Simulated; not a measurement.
**BeTe: what symmetry allows forces and stress to be**

```xyz
2
Lattice="0.0000 2.7753 2.7753 2.8293 -0.0712 2.8465 2.4969 2.5141 0.2612" Properties=species:S:1:pos:R:3 pbc="T T T"
Be    0.0138    0.0155   -0.0155
Te    3.9809    3.8982    4.4279
```

All numbers below come from DFT PBE, scalar-relativistic, plane waves, PAW.

Plane waves to 420 eV, a k mesh through Γ of 8×8×8 on the computed 2-atom cell and Gaussian smearing (0.02 eV); no spin polarisation.

This distorted cell has space group Cm, with 2 operations.

Question: Without a calculation: in which directions can each atom feel a force?

Answer: A force must be left unchanged by every operation that keeps its atom in place, so it lies in the space that those operations leave fixed. Atoms that the group maps onto each other feel forces of one size.
```json
{"atom": "Be1", "site symmetry": "m", "operations at the site": "2", "equivalent to atom": "1", "allowed force (Cartesian)": "in the plane normal to (0.00, 0.71, 0.71)"}
{"atom": "Te2", "site symmetry": "m", "operations at the site": "2", "equivalent to atom": "2", "allowed force (Cartesian)": "in the plane normal to (0.00, 0.71, 0.71)"}
```

That leaves 4 independent force components of 6, tied by 2 conditions that the forces sum to zero, so 2 remain. A relaxation in this cell that keeps the symmetry moves the atoms in these directions alone.

Question: And the stress tensor?

Answer: It must be invariant under the point group, which leaves 4 independent components: yy = zz. Further linear relations between components hold in this frame.

Question: Do the computed values obey this?

Answer: Yes. Forces (eV/Å):
```
Be1 -2.174 -2.442  2.442
Te2  2.174  2.442 -2.442
```

Stress (GPa, compression positive, xx yy zz yz xz xy): 21.24 20.44 20.44 -13.67 -17.81 17.81. The program imposes the same operations on density, forces and stress, so this confirms the analysis and is no independent test of the calculation.

The PBE single point behind this (2 atoms in its input) took 7.7 s (wall time) on one thread (processor not recorded). Launch command: `dft run input.yaml --threads 1 --pin off --max-ram 1331MiB --backend cpu --events-out ev --progress --plain --runs-dir out`. The program was a development build.
